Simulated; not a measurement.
## Run, Ga2Os

Input file of the program:

```yaml
crystal:
  lattice:
    - [0.0, 4.800594, 0.0]
    - [0.0, -2.400297, 4.429408]
    - [4.173681, 2.400297, 0.0]
  atoms:
    - { symbol: Os, position: [0.0, 0.0, 0.0] }
    - { symbol: Os, position: [0.25, 0.5, 0.5] }
    - { symbol: Ga, position: [0.67, 0.0, 0.66] }
    - { symbol: Ga, position: [0.33, 0.0, 0.34] }
    - { symbol: Ga, position: [0.58, 0.5, 0.84] }
    - { symbol: Ga, position: [0.92, 0.5, 0.16] }
  symmetry: { tolerance: 0.0003 }
kpoints:
  mp_grid: { grid: [8, 8, 8], shift: [0, 0, 0] }
  band_path:
    path:
      - [0.0, 0.0, 0.0]
      - [0.0, 0.0, -0.5]
      - [0.0, -0.5, -0.5]
      - [0.0, -0.5, 0.0]
      - [0.0, 0.0, 0.0]
      - [-0.81219971, 0.40609985, -0.40609985]
      - [-0.18780029, -0.40609985, -0.59390015]
      - [0.0, -0.5, -0.5]
      - [0.0, 0.0, -0.5]
      - [-0.4814561, 0.24072805, -0.74072805]
      - [-0.5185439, -0.24072805, -0.25927195]
    npoints: 6
magnetization:
  spin_polarized: false
scf:
  occupations: { method: fermi_dirac }
  lower_state_search: "off"
  max_iter: 200
hamiltonian:
  pseudopotentials: { kind: paw }
  xc: pbe
basis:
  ecutwfc: 420
  fft_grid_basis: typed
output:
  forces: true
  stress: true
  eigenvalues: true
  bader: true
  populations: true
  elf: true
  write_potential: true
  volumetric_format: npy
  dos:
    e_range: [-12, 8]
    de: 0.05
    projected: { site_lists: { Ga: [Ga], Os: [Os] } }
checkpoint:
  read: saved_state
```

The run starts from an earlier solution of this cell. 

Output (shortened):

```
Pseudopotentials: kind: paw
Pseudopotential: Os, paw, valence charge 16, recommended cutoff 420 eV (normal), Os.paw
Pseudopotential: Ga, paw, valence charge 13, recommended cutoff 420 eV (normal), Ga.paw
Functional definition: PBE
  exchange = pbe_x(kappa = kappa, mu = beta*pi^2/3)
  correlation = pbe_c(beta = beta)
Crystal: 6 atoms, lattice volume = 88.748 Å³
Basis set: ecut = 420 eV, 1711 PW (Γ), exchange–correlation on 72×72×72 points (8 copies of the dense FFT grid, shifted against one another)
Bands: 51, of which v1, the nominal top of the filled ones, is band 42 counted from 1 (41 counted from 0)
Symmetry: 8 space group operations
Space group: Fddd (ITA 70), of the structure as read, at distance tolerance 1.3e-3 Å
k-points: 95 of 512
Initial density: read from a saved state, or passed on in memory by an earlier SCF of this step, an earlier step, the calling program or the single point that the run made first
Functional: x = pbe(κ = 0.804, μ = 0.2195), c = pbe(β = 0.0667)
Free energy (F): -37902.0245 eV
Harris-Foulkes:  -37902.0245 eV  (|F-HF|=4.37e-11)
Internal energy: -37902.0213 eV  (E = F + TS)
E sigma→0 (E₀):  -37902.0229 eV
Entropy (-TS):   -0.0032 eV (-0.533 meV/atom)
Fermi energy:    16.7855 eV
--- Per-component energies (eV) ---
  E_band       = -189.0706
  E_kinetic    = 1595.6443
  E_local      = -8205.4690  (includes V_loc(G=0)·N_el)
  E_nonlocal   = 1694.3569
  E_hartree    = 3798.5417
  E_xc         = -812.0160
  E_vxc        = -803.3082  (∫ρ·V_xc dr)
  E_paw        = -25980.9480  (= ΣΔE_a)
  E_vpaw       = -2067.3775  (= ΣTr[D̂ρ^β])
  E_aug_tail   = -0.0006  (compensation charges beyond the density's cutoff)
  E_ewald      = -9992.1308
  E_smearing   = -0.0032  (= −TS)
--- Forces (eV/Å), atoms counted from 1 ---
  atom   1  Os     0.0000     0.0000     0.0000
  atom   2  Os     0.0000     0.0000     0.0000
  atom   3  Ga     0.1291     0.0000     0.0000
  atom   4  Ga    -0.1291     0.0000     0.0000
  atom   5  Ga    -0.1291     0.0000     0.0000
  atom   6  Ga     0.1291     0.0000     0.0000
--- Stress (GPa, compression-positive) ---
       -1.9222       0.0000       0.0000
        0.0000      -2.4572       0.0000
        0.0000       0.0000      -4.1309
  P = ⅓ Tr σ = -2.8368 GPa (-28.368 kbar)
--- Löwdin populations: 6 sites ---
  site symbol       q [e]
     0     Os     15.5643
     1     Os     15.5643
     2     Ga     13.1656
     3     Ga     13.1656
     4     Ga     13.1656
     5     Ga     13.1656
  spilling = 0.0025 (of n_electrons = 84.0000)
```

Origin: a database entry at a rescaled volume.

Time and hardware: the run behind this (6 atoms in its input) took 63 s (wall time) on one thread (processor not recorded). The program was a development build.
